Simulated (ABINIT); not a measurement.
The system is TiSeS.

```xyz
3
Lattice="3.4883 0.0000 0.0000 -1.7441 3.0209 0.0000 0.0000 0.0000 6.1819" Properties=species:S:1:pos:R:3 pbc="T T T"
Se    1.7441    1.0070    1.5035
Ti    0.0000    2.0140    6.0952
S     0.0000    0.0000    4.7651
```

The cell comes from a database or a generator and needn't be the stable form of this composition.

```yaml
Program: ABINIT 10.8.3 (patched build)
Task: relaxation of cell and atoms
Functional: LDA
Potentials_or_basis: PseudoDojo NC SR LDA v0.4.1 standard
Cutoff: 1170 eV
k_mesh: 7 × 7 × 4
Occupations: fermi-dirac, width 0.05 eV
Spin: no spin polarisation
```

At the start: pressure -5.2 GPa; volume 21.71 Å³/atom.

Task: How do energy, volume and symmetry change on relaxing?

Result: Over 13 steps the energy falls by 42.8 meV/atom and the volume is 18.64 Å³/atom (-14.1 %); space group P3m1 (No. 156, to 0.05 Å).

Step by step:
```
step  energy change (eV)  largest force (eV/Å)  pressure (GPa)  volume (Å³)
   1              0.0000                0.3000           -5.20        65.14
   2             -0.0320                0.1391           -3.85        64.11
   3             -0.0701                0.4435            0.24        61.30
   4             -0.0741                0.4000            0.10        61.23
   5             -0.0899                0.1205           -0.31        60.16
   6             -0.0910                0.1061           -0.34        60.11
   7             -0.1108                0.4569           -0.01        57.68
   8             -0.1153                0.4815            0.03        56.99
   9             -0.1228                0.3583            0.20        55.31
  10             -0.1266                0.2151           -0.15        55.91
  11             -0.1283                0.0186           -0.11        56.00
  12             -0.1283                0.0011           -0.02        55.96
  13             -0.1283                0.0004            0.00        55.93
```

Final structure:
```
Se Ti S
1.0
     3.37220    0.00000    0.00000
    -1.68610    2.92041    0.00000
     0.00000    0.00000    5.67954
Se Ti S
1 1 1
Direct
  0.66667 0.33333 0.26813
  0.33333 0.66667 0.98519
  0.00000 0.00000 0.74668
```

A run of the LDA cell relaxation behind this (3 atoms in its input) needed 17 min of wall time on 4 MPI ranks of Arm Neoverse V1. The command was `mpirun --bind-to none -np 4 abinit run.abi > log 2>&1`. The host was shared, so the time is rough.
